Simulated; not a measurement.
# LuAl2Ge2 (P-3m1): zero-pressure volume and bulk modulus with r²SCAN + rVV10

One table from this session's results is given with a row withheld; the runs are named, their logs left out.

Computed with an electronic-structure code (DFT r²SCAN + rVV10, scalar-relativistic, plane waves, PAW, unless a step's input says otherwise).

2 further runs of the same task are left out: 1 that didn't finish, 1 set aside as unsound or not needed. Runs told in other sessions of the task aren't counted.

**The structure to begin with**

The structure is trigonal, space group P-3m1 (No. 164). Conventional cell: a = 4.212 Å, b = 4.212 Å, c = 6.452 Å, α = 90.00°, β = 90.00°, γ = 120.00°. Lu (site symmetry -3m) is surrounded by 6 Ge at 2.91 Å and 6 Al at 3.33 Å. Al (site symmetry 3m) is surrounded by 4 Ge at 2.52 to 2.57 Å. Around Ge (site symmetry 3m) lie 4 Al at 2.52 to 2.57 Å and 3 Lu at 2.91 Å.

Structure file:

```
CELL_PARAMETERS angstrom
4.21221 0.00000 0.00000
-2.10610 3.64788 0.00000
0.00000 0.00000 6.45205
ATOMIC_POSITIONS crystal
Lu 0.00000 0.00000 0.00000
Al 0.33333 0.66667 0.64743
Al 0.66667 0.33333 0.35257
Ge 0.33333 0.66667 0.24870
Ge 0.66667 0.33333 0.75130
```

An earlier run on this cell at PBE gave 2.42 GPa at 19.828 Å³/atom (6×6×4 mesh), a metal on this mesh.

Set-up of the first run:

Input file input.yaml:

```yaml
crystal:
  lattice:
    - [4.2122050418, 0.0, 0.0]
    - [-2.1061025209, 3.6478765721, 0.0]
    - [0.0, 0.0, 6.4520535233]
  atoms:
    - { symbol: Lu, position: [0.0, 0.0, 0.0] }
    - { symbol: Al, position: [0.3333333333, 0.6666666667, 0.6474324116] }
    - { symbol: Al, position: [0.6666666667, 0.3333333333, 0.3525675884] }
    - { symbol: Ge, position: [0.3333333333, 0.6666666667, 0.2486995871] }
    - { symbol: Ge, position: [0.6666666667, 0.3333333333, 0.7513004129] }
basis:
  ecutwfc: 500
  ecutrho_ratio: 4
kpoints:
  mp_grid: { grid: [6, 6, 4] }
hamiltonian:
  xc: r2scan
  dispersion: rvv10
scf:
  occupations: { method: gaussian, width: 0.05 }
output:
  forces: true
  stress: true
  eigenvalues: true
relax:
  f_tol: 0.02
  max_steps: 40
  cell: { stress_tol: 0.2, fix: [volume] }
```

The run is started by

```
$ dft run input.yaml --threads 8 --pin off --max-ram 12288MiB --backend cpu --events-out ev --progress --plain --runs-dir out
```

Steps of the session up to this table: At the given cell; Stepping to 19.749 Å³/atom; Stepping to 19.821 Å³/atom; Volume × 0.98 of the new zero; Volume × 1.02 of the new zero; Volume × 0.96 of the new zero; Volume × 1.04 of the new zero.

One table of the session follows, with a row left open; its other results are not shown here.

It belongs to the step «Energy and pressure against volume». 

| volume (Å³/atom) | energy (meV/atom) | pressure (GPa) |
| --- | --- | --- |
| 19.028 | 8.92 | 3.73 |
| 19.425 | ? | ? |
| 19.821 | 0.00 | 0.00 |
| 20.218 | 2.01 | -1.59 |
| 20.614 | 7.77 | -3.03 |

**Question.** Estimate the row for volume (Å³/atom) = 19.425.

Worked estimate for «energy (meV/atom)». A straight line through the neighbours (19.028, 8.92) and (19.821, 0.00) gives 8.92 + (0.00 − 8.92) × (19.425 − 19.028) / (19.821 − 19.028) = 4.45; a parabola fitted to 3 rows on both sides gives 2.30.

The run gave: energy (meV/atom): 2.15; pressure (GPa): 1.77. In «energy (meV/atom)» the line misses by +2.30 and the parabola by +0.15.

Timing: 8 of the runs behind this (inputs of 5 atoms) took 5 to 9.7 s of wall time each (median 8.9 s), on 8 threads of Arm Neoverse V2. Of these: PBE fixed-volume relaxation, 5.1 s. The hosts were shared with other jobs. The program was a development build.
